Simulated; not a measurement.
The following input was run with an electronic-structure code.

```yaml
crystal:
  lattice:
    - [3.4198718029, 0.0, 0.0]
    - [0.0, 3.4198718029, 0.0]
    - [0.0, 0.0, 3.2767143074]
  atoms:
    - { symbol: Li, position: [0.0, 0.0, 0.0] }
    - { symbol: Mg, position: [0.5, 0.5, 0.5] }
basis:
  ecutwfc: 420
kpoints:
  mp_grid: { grid: [12, 12, 12] }
hamiltonian:
  xc: pbesol
scf:
  occupations: { method: gaussian, width: 0.1 }
output:
  forces: true
  stress: true
  eigenvalues: true
  populations: true
```

Launched with
```bash
dft run input.yaml --threads 1 --pin off --max-ram 1331MiB --backend cpu --events-out ev --progress --plain --runs-dir out
```

All numbers below come from DFT PBEsol, scalar-relativistic, plane waves, PAW.

From the run's log, abridged:

```
Pseudopotentials: kind: paw
Pseudopotential: Li, paw, valence charge 3, recommended cutoff 420 eV (normal)
Pseudopotential: Mg, paw, valence charge 10, recommended cutoff 420 eV (normal)
Functional definition: PBEsol
Crystal: 2 atoms, lattice volume = 38.323 Å³
Basis set: ecut = 420 eV, 743 PW (Γ), exchange–correlation on 48×48×48 points (8 copies of the dense FFT grid, shifted against one another)
Bands: 11, of which v1, the nominal top of the filled ones, is band 7 counted from 1 (6 counted from 0)
Symmetry: 16 space group operations
Space group: P4/mmm (ITA 123), of the structure as read, at distance tolerance 3.4e-5 Å
k-points: 196 of 1728
Initial density: superposition of atomic densities (neutral atoms: chi_scale 0, normalization atom), corrected by the library's trained network
Initial wavefunctions: pseudopotential atomic-orbital guess
Functional: x = pbesol(κ = 0.804, μ = 0.12345679), c = pbesol(β = 0.046)
SCF iter   1: F=—  HF=-2115.166354 eV  |F-HF|=—  |Δ(HF+E_count)|=         —  Δρ=1.83e-3  dr2=6.59e-4  ethr=1.77e-3  ⟨swp⟩=5.1  Hψ=12774  notcnv=0
SCF iter   2: F=—  HF=-2115.165138 eV  |F-HF|=—  |Δ(HF+E_count)|=   1.22e-3  Δρ=8.74e-4  dr2=2.06e-4  ethr=5.07e-6  ⟨swp⟩=2.9  Hψ=5176  notcnv=0
SCF iter   3: F=—  HF=-2115.164912 eV  |F-HF|=—  |Δ(HF+E_count)|=   2.26e-4  Δρ=1.15e-4  dr2=4.08e-6  ethr=1.59e-6  ⟨swp⟩=2.0  Hψ=3358  notcnv=0
SCF iter   4: F=—  HF=-2115.164886 eV  |F-HF|=—  |Δ(HF+E_count)|=   2.61e-5  Δρ=3.92e-5  dr2=2.36e-7  ethr=3.14e-8  ⟨swp⟩=2.0  Hψ=3365  notcnv=0
SCF iter   5: F=-2115.164886 eV  HF=-2115.164886 eV  |F-HF|=2.99e-9  |Δ(HF+E_count)|=   2.84e-7  Δρ=5.00e-6  dr2=4.63e-9  ethr=1.82e-9  ⟨swp⟩=2.0  Hψ=3288  notcnv=0
SCF iter   6: F=-2115.164886 eV  HF=-2115.164886 eV  |F-HF|=1.09e-11  |Δ(HF+E_count)|=   1.24e-9  Δρ=4.52e-7  dr2=3.82e-11  ethr=3.56e-11  ⟨swp⟩=2.0  Hψ=7051  notcnv=0
SCF 1 converged in 6 iterations: F = -2115.164886 eV  dr2 = 3.82e-11
SCF converged after 6 iterations
Free energy (F): -2115.164886 eV
Harris-Foulkes:  -2115.164886 eV  (|F-HF|=1.09e-11)
Internal energy: -2115.160195 eV  (E = F + TS)
E sigma→0 (E₀):  -2115.162540 eV
Entropy (-TS):   -0.004692 eV (-2.346 meV/atom)
Fermi energy:    4.009255 eV
--- Per-component energies (eV) ---
  E_band       = -450.530366
  E_kinetic    = 96.860156
  E_local      = -1823.798632  (includes V_loc(G=0)·N_el)
  E_nonlocal   = 63.316950
  E_hartree    = 650.742520
  E_xc         = -38.478519
  E_vxc        = -49.889044  (∫ρ·V_xc dr)
  E_paw        = -300.870767  (= ΣΔE_a)
  E_vpaw       = -38.505003  (= ΣTr[D̂ρ^β])
  E_aug_tail   = 0.000011  (compensation charges beyond the density's cutoff)
  E_ewald      = -762.990777
  E_core_change = 0.058862  (= ΣΔE_core)
  E_smearing   = -0.004692  (= −TS)
--- Forces (eV/Å), atoms counted from 1 ---
  atom   1  Li     0.00000000     0.00000000     0.00000000
  atom   2  Mg     0.00000000     0.00000000     0.00000000
--- Stress (GPa, compression-positive) ---
        0.904426       0.000000       0.000000
        0.000000       0.904426       0.000000
        0.000000       0.000000       1.414573
  P = ⅓ Tr σ = 1.0745 GPa (10.745 kbar)
--- Band table (eV; the first three rows and the last of 196) ---
  k-point 0: bands = ["-71.4265", "-41.4175", "-38.3638", "-38.3638", "-38.3623", "-1.6932", "8.9064", "8.9064", "9.7616", "9.9842", "10.2332"]
  k-point 1: bands = ["-71.4264", "-41.4173", "-38.3637", "-38.3637", "-38.3631", "-1.6076", "8.4050", "8.9931", "8.9931", "9.8554", "11.7699"]
  k-point 2: bands = ["-71.4263", "-41.4167", "-38.3654", "-38.3635", "-38.3635", "-1.3520", "6.7746", "9.2527", "9.2527", "10.1358", "13.1686"]
  k-point 195: bands = ["-71.4251", "-41.4105", "-38.3736", "-38.3696", "-38.3696", "6.3133", "6.3452", "6.3452", "6.5808", "6.7906", "6.7906"]
--- Löwdin populations: 2 sites ---
  site symbol q [e]
     0     Li      3.1189
     1     Mg      9.2781
  spilling = 0.046381 (of n_electrons = 13.000000)
```

Self-consistency was reached.

Run time: the PBEsol single point behind this (2 atoms in its input) took 6.1 s on one thread (processor not recorded). The program was a development build.
